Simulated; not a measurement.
**MnRh: compression at zero temperature**

An exercise on one series of results from a longer session: the logs are not shown, and one member is left open.

Computed with an electronic-structure code (DFT r2SCAN, scalar-relativistic, plane waves, PAW, unless a step's input says otherwise).

1 further run of the same task is left out (set aside as unsound or not needed).

## The starting structure

The structure is cubic, space group Pm-3m (No. 221). Conventional cell: a = 3.024 Å, b = 3.024 Å, c = 3.024 Å, α = 90.00°, β = 90.00°, γ = 90.00°. Mn (site symmetry m-3m) is surrounded by 8 Rh at 2.62 Å. Rh (site symmetry m-3m) has 8 Mn at 2.62 Å in its first shell of neighbours.

Structure file:

```cif
data_structure
_symmetry_space_group_name_H-M 'Pm-3m'
_symmetry_Int_Tables_number 221
_cell_length_a 3.0237
_cell_length_b 3.0237
_cell_length_c 3.0237
_cell_angle_alpha 90.000
_cell_angle_beta 90.000
_cell_angle_gamma 90.000
_cell_volume 27.65
loop_
_atom_site_label
_atom_site_type_symbol
_atom_site_symmetry_multiplicity
_atom_site_Wyckoff_symbol
_atom_site_fract_x
_atom_site_fract_y
_atom_site_fract_z
_atom_site_occupancy
Mn1 Mn 1 a 0.00000 0.00000 0.00000 1
Rh1 Rh 1 b 0.50000 0.50000 0.50000 1
```

It is the result of an earlier relaxation at this level (volume 13.82 Å³/atom; gap on the mesh: none (metal), site moments up to 3.7 μB).

The first run:

File input.yaml:

```yaml
crystal:
  lattice:
    - [3.0430315212, 0.0, 0.0]
    - [0.0, 3.0430315212, 0.0]
    - [0.0, 0.0, 3.0430315212]
  atoms:
    - { symbol: Mn, position: [0.0, 0.0, 0.0], spin: 4.08 }
    - { symbol: Rh, position: [0.5, 0.5, 0.5], spin: 0.5 }
basis:
  ecutwfc: 500
kpoints:
  mp_grid: { grid: [14, 14, 14] }
hamiltonian:
  xc: r2scan
scf:
  occupations: { method: gaussian, width: 0.1 }
output:
  forces: true
  stress: true
  eigenvalues: true
  populations: true
magnetization:
  spin_polarized: true
relax:
  adjacent_minimum: "off"
  f_tol: 0.008
  max_steps: 50
  cell: { stress_tol: 0.08, p_target: -2.0 }
```

Run with:

```
$ dft run input.yaml --threads 1 --pin off --max-ram 2560MiB --backend cpu --events-out ev --progress --plain --runs-dir out
```

Steps of the session up to this table: Relaxing at -2 GPa; 2 GPa; 5 GPa; Target pressure 10 GPa; Relaxing at 20 GPa; Relaxing at 40 GPa.

One of the session's tables, all rows but one given; the rest of the session is left out.

Lengths are those of the vectors of the cell that was run:

| P (GPa) | V (Å³/atom) | a (Å) | b (Å) | c (Å) | ΔH (eV/atom) |
| --- | --- | --- | --- | --- | --- |
| -2 | 13.98 | 3.035 | 3.035 | 3.035 | -0.173 |
| 0 | 13.82 | 3.024 | 3.024 | 3.024 | 0.000 |
| 2 | 13.68 | 3.013 | 3.013 | 3.013 | 0.172 |
| 5 | ? | ? | ? | ? | ? |
| 10 | 13.18 | 2.976 | 2.976 | 2.976 | 0.842 |
| 20 | 12.68 | 2.938 | 2.938 | 2.938 | 1.648 |
| 40 | 11.94 | 2.880 | 2.880 | 2.880 | 3.182 |

Q: Estimate the row for P (GPa) = 5 from the others.

Worked estimate for «V (Å³/atom)». A straight line through the neighbours (2, 13.68) and (10, 13.18) gives 13.68 + (13.18 − 13.68) × (5 − 2) / (10 − 2) = 13.49; a parabola fitted to 4 rows on both sides gives 13.48.

**Answer.** V (Å³/atom): 13.48; a (Å): 2.998; b (Å): 2.998; c (Å): 2.998; ΔH (eV/atom): 0.426. In «V (Å³/atom)» the line misses by +0.01 and the parabola by 0.00.

ΔH is E + PV over the energy at zero pressure; a, b and c are the vectors of the computed cell. 

Caveats from the session: The magnetic state reached may not be the lowest one.

Time and hardware: 7 timed runs behind this (inputs of 2 atoms) took 93 s to 2.4 min of wall time each (median 1.9 min), on one thread of Arm Neoverse V1. Among them: r2SCAN cell relaxation, 2.4 min. The hosts were shared, and the program was a development build.
